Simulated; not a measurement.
# NaBi (P4/mmm): all-electron equation of state from a Python script

Aim: an all-electron equation of state, for NaBi (P4/mmm), run from a script.

Program: an electronic-structure code, driven from Python. Level of theory: DFT PBEsol, all-electron LAPW. These are calculated values, not measurements.

**1. The system**

The structure is tetragonal, space group P4/mmm (No. 123). Conventional cell: a = 3.405 Å, b = 3.405 Å, c = 4.867 Å, α = 90.00°, β = 90.00°, γ = 90.00°. Na (site symmetry 4/mmm) has 4 Na at 3.41 Å and 8 Bi at 3.42 Å in its first shell of neighbours. Bi (site symmetry 4/mmm) has 4 Bi at 3.41 Å and 8 Na at 3.42 Å in its first shell of neighbours.

The script holds or builds the structure itself.

**2. The script**

Contents of nabi_eos_lapw.py:

```python
# -*- coding: utf-8 -*-
"""E(V) of NaBi on LAPW."""

import warnings

import dft as az
from ase.eos import EquationOfState
from ase.units import GPa
import numpy as np

VECTORS = np.array([
    [3.405204, 0.0, 0.0],
    [0.0, 3.405204, 0.0],
    [0.0, 0.0, 4.867139],
])
SITES = [
    ("Na", [0.5, 0.5, 0.5]),
    ("Bi", [0.0, 0.0, 0.0]),
]


def build(cell):
    crystal = az.Crystal(lattice=az.Lattice.of(cell))
    for symbol, position in SITES:
        crystal = crystal.atom(symbol, position)
    return crystal

warnings.simplefilter("ignore", az.DeckWarning)

volumes, energies = [], []
for scale in np.linspace(0.94, 1.06, 5):
    cell = VECTORS * scale ** (1 / 3)
    job = (
        build(cell).calculation()
        .functional("pbesol")
        .occupations(az.OccupationsMethod.GAUSSIAN, width=0.15)
        .kpoints(9, 9, 6)
        .pseudopotentials("all_electron", lapw=True, basis_error=0.001)
    )
    rep = job.run(threads=1, backend="cpu").report
    volumes.append(abs(np.linalg.det(cell)) / len(SITES))
    energies.append(rep["free_energy_ev"] / len(SITES))
    print(f"{scale:.3f} {volumes[-1]:9.4f} A^3/atom {energies[-1]:16.5f} eV/atom  (estimated basis error {1000 * rep['lapw_basis_errors']['total_ev_per_atom']:.2f} meV/atom)")
v0, e0, bulk = EquationOfState(volumes, energies, eos="birchmurnaghan").fit()
print(f"V0 = {v0:.4f} A^3/atom, B0 = {bulk / GPa:.1f} GPa")
```

**3. The input behind the calls**

The engine receives this input (first run):

```yaml
crystal:
  lattice:
    - [3.335690535742665, 0.0, 0.0]
    - [0.0, 3.335690535742665, 0.0]
    - [0.0, 0.0, 4.767781753587749]
  atoms:
    - { symbol: Na, position: [0.5, 0.5, 0.5] }
    - { symbol: Bi, position: [0.0, 0.0, 0.0] }
kpoints:
  mp_grid:
    grid: [9, 9, 6]
hamiltonian:
  xc: pbesol
  pseudopotentials:
    kind: all_electron
    lapw:
      basis_error: 0.001
scf:
  occupations:
    method: gaussian
    width: 0.15
```

**4. The run**

Started as:

```bash
python nabi_eos_lapw.py
```

The program printed:

```text
0.940   26.5252 A^3/atom    -294980.82019 eV/atom  (estimated basis error 0.15 meV/atom)
0.970   27.3717 A^3/atom    -294980.82574 eV/atom  (estimated basis error 0.15 meV/atom)
1.000   28.2182 A^3/atom    -294980.82551 eV/atom  (estimated basis error 0.15 meV/atom)
1.030   29.0648 A^3/atom    -294980.82039 eV/atom  (estimated basis error 0.15 meV/atom)
1.060   29.9113 A^3/atom    -294980.81112 eV/atom  (estimated basis error 0.15 meV/atom)
V0 = 27.7461 A^3/atom, B0 = 32.9 GPa
```

Run time: 59 s. Hardware: 1 thread of Arm Neoverse V1, shared host; peak memory 0.43 GiB.

**5. What changed from run to run**

The engine's inputs for some of the other runs:

Run 2, against run 1:

```diff
@@ -3,3 +3,3 @@
-    - [3.335690535742665, 0.0, 0.0]
-    - [0.0, 3.335690535742665, 0.0]
-    - [0.0, 0.0, 4.767781753587749]
+    - [3.370805648196332, 0.0, 0.0]
+    - [0.0, 3.370805648196332, 0.0]
+    - [0.0, 0.0, 4.817972618309108]
```

Run 3, against run 1:

```diff
@@ -3,3 +3,3 @@
-    - [3.335690535742665, 0.0, 0.0]
-    - [0.0, 3.335690535742665, 0.0]
-    - [0.0, 0.0, 4.767781753587749]
+    - [3.405204, 0.0, 0.0]
+    - [0.0, 3.405204, 0.0]
+    - [0.0, 0.0, 4.867139]
```

Run 5, against run 1:

```diff
@@ -3,3 +3,3 @@
-    - [3.335690535742665, 0.0, 0.0]
-    - [0.0, 3.335690535742665, 0.0]
-    - [0.0, 0.0, 4.767781753587749]
+    - [3.4719896613634207, 0.0, 0.0]
+    - [0.0, 3.4719896613634207, 0.0]
+    - [0.0, 0.0, 4.962597332911243]
```

**6. The engine's runs**

From the records of these 5 runs:

| run | volume (Å³/atom) | energy from run 2 (meV/atom) | SCF cycles | CPU time (s) |
| --- | --- | --- | --- | --- |
| 1 | 26.525 | 5.54 | 7 | 10 |
| 2 | 27.372 | 0.00 | 7 | 11 |
| 3 | 28.218 | 0.23 | 7 | 12 |
| 4 | 29.065 | 5.35 | 7 | 12 |
| 5 | 29.911 | 14.62 | 7 | 11 |

Energies are free energies F = E - TS of the smeared occupations. 

**7. Summary of results**

| quantity | value |
| --- | --- |
| runs compared | 5 |
| range of energy | 14.62 meV/atom |
| lowest point, volume (Å³/atom) | 27.372 |
| equilibrium volume (fit) | 27.75 Å³/atom |
| bulk modulus (fit) | 33 GPa |

In words: A third-order Birch-Murnaghan fit through the 5 points has its minimum at 27.75 Å³ an atom, 1.7 % below the typed cell, with a bulk modulus of 33 GPa and dB/dP = 4.5. From that minimum the energy rises by 6.1 meV an atom on the compressed side and 15.2 meV on the expanded side. Notes:
- All-electron totals depend on functional, relativistic treatment and basis; only differences at equal settings carry meaning.
- Shape and fractional positions are held along the curve, so the bulk modulus is an upper value where they are free to relax, by a factor of two or more in layered or hydrogen-bonded cells.
- The mesh is modest for a metal, so energies can be off by several to tens of meV an atom and pressures by half a GPa or more; differences at equal mesh fare better.
- Spin-orbit coupling, which matters for elements this heavy, is left out.
- The structure comes from a database of computed cells and needn't be a stable or known phase.
